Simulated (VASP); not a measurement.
## MgH2O2: electric field gradients with PBE

The system is MgH2O2.

```
Mg H O
1.0
     5.34980    0.00000    0.00000
    -2.67490    4.63306    0.00000
     0.00000    0.00000    4.40140
Mg H O
3 6 6
Direct
  0.00000 0.00000 0.00000
  0.33333 0.66667 0.01570
  0.66667 0.33333 0.98430
  0.30000 0.36280 0.45250
  0.63720 0.93720 0.45250
  0.06280 0.70000 0.45250
  0.70000 0.63720 0.54750
  0.36280 0.06280 0.54750
  0.93720 0.30000 0.54750
  0.33170 0.33620 0.23960
  0.66380 0.99550 0.23960
  0.00450 0.66830 0.23960
  0.66830 0.66380 0.76040
  0.33620 0.00450 0.76040
  0.99550 0.33170 0.76040
```

Measurements of this composition are mostly on another form, of space group No. 164.

```yaml
Program: VASP 6.6.1
Task: electric field gradients
Functional: PBE
Potentials_or_basis: VASP PAW PBE potentials, release 64 (Mg, H, O)
Cutoff: 520 eV
k_mesh: 5 × 5 × 6
Occupations: fermi-dirac, width 0.02 eV
Spin: no spin polarisation
Dipole_correction: no
Further_INCAR_settings: LREAL = Auto; ALGO = Normal; EDIFF = 1e-08; NBANDS = 37
```

```yaml
Pressure: 8.0 GPa
Largest_force: 1.110 eV/Å
Band_gap_on_the_k_mesh: 5.04 eV, direct
```

Forces in eV/Å, atoms in the order of the input:
```
Mg   0.000  0.000  0.000
Mg   0.000  0.000 -1.110
Mg   0.000  0.000  1.110
H    0.059 -0.056  0.009
H    0.019  0.079  0.009
H   -0.078 -0.023  0.009
H   -0.059  0.056 -0.009
H   -0.019 -0.079 -0.009
H    0.078  0.023 -0.009
O    0.096 -0.137 -0.041
O    0.070  0.152 -0.041
O   -0.166 -0.015 -0.041
O   -0.096  0.137  0.041
O   -0.070 -0.152  0.041
O    0.166  0.015  0.041
```

Stress tensor (GPa, compression positive):
```
8.05 0.00 0.00
0.00 8.05 0.00
0.00 0.00 7.81
```

Levels at points of the mesh, in eV from the valence-band top:
```
           k point  band 21  band 22  band 23  band 24  band 25  band 26  band 27  band 28
(0.00, 0.00, 0.00)    -0.81    -0.81     0.00     0.00     5.04     8.39    10.21    10.21
(0.00, 0.00, 0.50)    -0.45    -0.45    -0.26    -0.26     6.99     8.94    10.32    10.48
```

Electric field gradients, principal values (V/Å²):
| atom | Vxx | Vyy | Vzz |
| --- | --- | --- | --- |
| 1 Mg | -2.122 | -2.122 | 4.243 |
| 2 Mg | -3.054 | -3.054 | 6.108 |
| 3 Mg | -3.054 | -3.054 | 6.108 |
| 4 H | -19.098 | -19.853 | 38.951 |
| 5 H | -19.096 | -19.855 | 38.951 |
| 6 H | -19.096 | -19.854 | 38.951 |
| 7 H | -19.098 | -19.853 | 38.951 |
| 8 H | -19.096 | -19.855 | 38.951 |
| 9 H | -19.096 | -19.854 | 38.951 |
| 10 O | -54.993 | -61.529 | 116.522 |
| 11 O | -54.996 | -61.525 | 116.522 |
| 12 O | -54.994 | -61.527 | 116.521 |
| 13 O | -54.993 | -61.529 | 116.522 |
| 14 O | -54.996 | -61.525 | 116.522 |
| 15 O | -54.994 | -61.527 | 116.521 |

Wall time 2.1 min on 1 thread of Intel(R) Xeon(R) 6975P-C (Granite Rapids), on a shared host, peak memory 0.26 GiB.

Caveat: an odd mesh through Γ misses points on the zone boundary, where band edges often lie; forces of over 1 eV/Å show positions far from the minimum, so gaps and moduli don't describe the material at rest.
